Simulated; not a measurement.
Input for the program (plane-wave DFT, PAW):

```yaml
crystal:
  lattice:
    - [0.0, 3.914209967, 3.914209967]
    - [3.914209967, 0.0, 3.914209967]
    - [3.914209967, 3.914209967, 0.0]
  atoms:
    - { symbol: Sr, position: [0.0, 0.0, 0.0] }
    - { symbol: Sr, position: [0.25, 0.25, 0.25] }
    - { symbol: Rh, position: [0.625, 0.625, 0.625] }
    - { symbol: Rh, position: [0.125, 0.625, 0.625] }
    - { symbol: Rh, position: [0.625, 0.625, 0.125] }
    - { symbol: Rh, position: [0.625, 0.125, 0.625] }
basis:
  ecutwfc: 420
kpoints:
  mp_grid: { grid: [8, 8, 8] }
hamiltonian:
  xc: pbe
scf:
  occupations: { method: gaussian, width: 0.1 }
output:
  forces: true
  stress: true
  eigenvalues: true
```

Command:
```bash
dft run input.yaml --threads 2 --pin off --max-ram 5120MiB --backend cpu --events-out ev --progress --plain --runs-dir out
```

The calculation used DFT PBE, scalar-relativistic, plane waves, PAW.

Abridged output (iterations and final results):

```
SCF iter   1: F=—  HF=-32701.417905 eV  |F-HF|=—  |Δ(HF+E_count)|=         —  Δρ=1.47e-2  dr2=1.62e-1  ethr=1.77e-3  ⟨swp⟩=8.7  Hψ=6637  notcnv=0  defer=8
SCF iter   2: F=—  HF=-32701.404986 eV  |F-HF|=—  |Δ(HF+E_count)|=   1.29e-2  Δρ=6.25e-3  dr2=1.80e-2  ethr=1.84e-4  ⟨swp⟩=1.2  Hψ=1792  notcnv=0  defer=12
SCF iter   3: F=—  HF=-32701.403752 eV  |F-HF|=—  |Δ(HF+E_count)|=   1.23e-3  Δρ=1.29e-3  dr2=8.21e-4  ethr=2.05e-5  ⟨swp⟩=2.1  Hψ=1839  notcnv=0  defer=12
SCF iter   4: F=—  HF=-32701.403855 eV  |F-HF|=—  |Δ(HF+E_count)|=   1.03e-4  Δρ=2.15e-4  dr2=1.93e-5  ethr=9.33e-7  ⟨swp⟩=2.1  Hψ=2166  notcnv=0  defer=12
SCF iter   5: F=—  HF=-32701.403861 eV  |F-HF|=—  |Δ(HF+E_count)|=   5.62e-6  Δρ=3.86e-5  dr2=1.59e-6  ethr=2.20e-8  ⟨swp⟩=2.2  Hψ=2594  notcnv=0  defer=12
SCF iter   6: F=-32701.403860 eV  HF=-32701.403861 eV  |F-HF|=5.93e-8  |Δ(HF+E_count)|=   7.90e-9  Δρ=7.85e-6  dr2=9.27e-8  ethr=1.14e-10  ⟨swp⟩=8.9  Hψ=7451  notcnv=0
SCF 1 converged in 6 iterations: F = -32701.403860 eV  dr2 = 9.27e-8
SCF converged after 6 iterations
Free energy (F): -32701.403860 eV
Harris-Foulkes:  -32701.403861 eV  (|F-HF|=5.93e-8)
Internal energy: -32701.363123 eV  (E = F + TS)
E sigma→0 (E₀):  -32701.383492 eV
Entropy (-TS):   -0.040737 eV (-6.790 meV/atom)
Fermi energy:    14.312085 eV
--- Per-component energies (eV) ---
  E_band       = -859.397383
  E_kinetic    = 2785.333306
  E_local      = -10202.942555  (includes V_loc(G=0)·N_el)
  E_nonlocal   = 1831.831124
  E_hartree    = 3667.170446
  E_xc         = -1232.749976
  E_vxc        = -1436.075593  (∫ρ·V_xc dr)
  E_paw        = -19740.656823  (= ΣΔE_a)
  E_vpaw       = -1171.920139  (= ΣTr[D̂ρ^β])
  E_aug_tail   = 0.003488  (compensation charges beyond the density's cutoff)
  E_ewald      = -9809.352132
  E_smearing   = -0.040737  (= −TS)
--- Forces (eV/Å), atoms counted from 1 ---
  atom   1  Sr     0.00000000     0.00000000     0.00000000
  atom   2  Sr     0.00000000     0.00000000     0.00000000
  atom   3  Rh     0.00000000     0.00000000     0.00000000
  atom   4  Rh     0.00000000     0.00000000     0.00000000
  atom   5  Rh     0.00000000     0.00000000     0.00000000
  atom   6  Rh     0.00000000     0.00000000     0.00000000
--- Stress (GPa, compression-positive) ---
       -2.963885       0.000000       0.000000
        0.000000      -2.963885       0.000000
        0.000000       0.000000      -2.963885
  P = ⅓ Tr σ = -2.9639 GPa (-29.639 kbar)
--- Band table (eV; the first three rows and the last of 29) ---
  k-point 0: bands = ["-63.3210", "-63.2687", "-63.2687", "-63.2687", "-31.6635", "-31.3375", "-31.3375", "-31.3375", "-31.1545", "-31.1545", "-31.0634", "-31.0634", "-31.0634", "-30.9953", "-30.9953", "-30.9953", "-19.9922", "-19.8210", "-2.2928", "-2.2928", "-2.2928", "-1.8397", "-1.8397", "-1.8397", "8.7857", "10.3009", "10.7202", "10.7202", "10.7202", "11.5560", "11.5560", "12.0316", "12.0316", "12.0316", "13.9550", "13.9550", "13.9550", "14.0289", "14.0289", "14.0289", "14.0982", "14.0982", "15.5862", "15.5862", "15.7133", "15.7133", "15.7133", "16.1341", "16.1341", "16.1341", "16.5715", "18.4872", "18.4872"]
  k-point 1: bands = ["-63.3195", "-63.2701", "-63.2687", "-63.2687", "-31.6524", "-31.3397", "-31.3337", "-31.3337", "-31.1520", "-31.1520", "-31.0729", "-31.0646", "-31.0646", "-31.0005", "-31.0005", "-30.9952", "-19.9871", "-19.8260", "-2.2995", "-2.2995", "-2.2903", "-1.8472", "-1.8317", "-1.8317", "8.9234", "10.4117", "10.7659", "10.7889", "10.7889", "11.5978", "11.5978", "11.9666", "12.0536", "12.0536", "13.7886", "13.8561", "13.8561", "13.9237", "13.9237", "14.0190", "14.0739", "14.0739", "15.1005", "15.1005", "15.7132", "15.7307", "15.9764", "15.9764", "16.2646", "16.5643", "16.5643", "18.4033", "18.4033"]
  k-point 2: bands = ["-63.3155", "-63.2742", "-63.2687", "-63.2687", "-31.6233", "-31.3468", "-31.3244", "-31.3244", "-31.1441", "-31.1441", "-31.0967", "-31.0693", "-31.0693", "-31.0135", "-31.0135", "-30.9952", "-19.9735", "-19.8393", "-2.3146", "-2.3146", "-2.2945", "-1.8535", "-1.8134", "-1.8134", "9.2866", "10.7027", "10.9144", "10.9623", "10.9623", "11.7271", "11.7271", "11.8234", "12.1420", "12.1420", "13.3493", "13.5220", "13.5220", "13.7061", "13.7061", "13.9952", "14.0522", "14.0522", "14.5254", "14.5254", "14.5570", "15.7131", "16.2490", "16.5276", "16.5276", "17.0483", "17.0483", "18.2055", "18.2055"]
  k-point 28: bands = ["-63.2949", "-63.2949", "-63.2687", "-63.2687", "-31.4743", "-31.4743", "-31.2826", "-31.2826", "-31.1397", "-31.1397", "-31.1028", "-31.1028", "-31.0556", "-31.0556", "-31.0307", "-31.0307", "-19.9059", "-19.9059", "-2.4063", "-2.4063", "-2.0698", "-2.0698", "-1.7269", "-1.7269", "10.8788", "10.8788", "11.4850", "11.4850", "11.8020", "11.8020", "11.9016", "11.9016", "12.5386", "12.5386", "12.5426", "12.5426", "13.0049", "13.0049", "13.0073", "13.0073", "13.7188", "13.7188", "13.7219", "13.7219", "14.5114", "14.5114", "15.7808", "15.7808", "18.0387", "18.0387", "18.3058", "18.3058", "19.4889"]
```

Self-consistency was reached.

It took 5.1 s on 2 threads of Arm Neoverse V1, on a shared host, peak memory 0.46 GiB.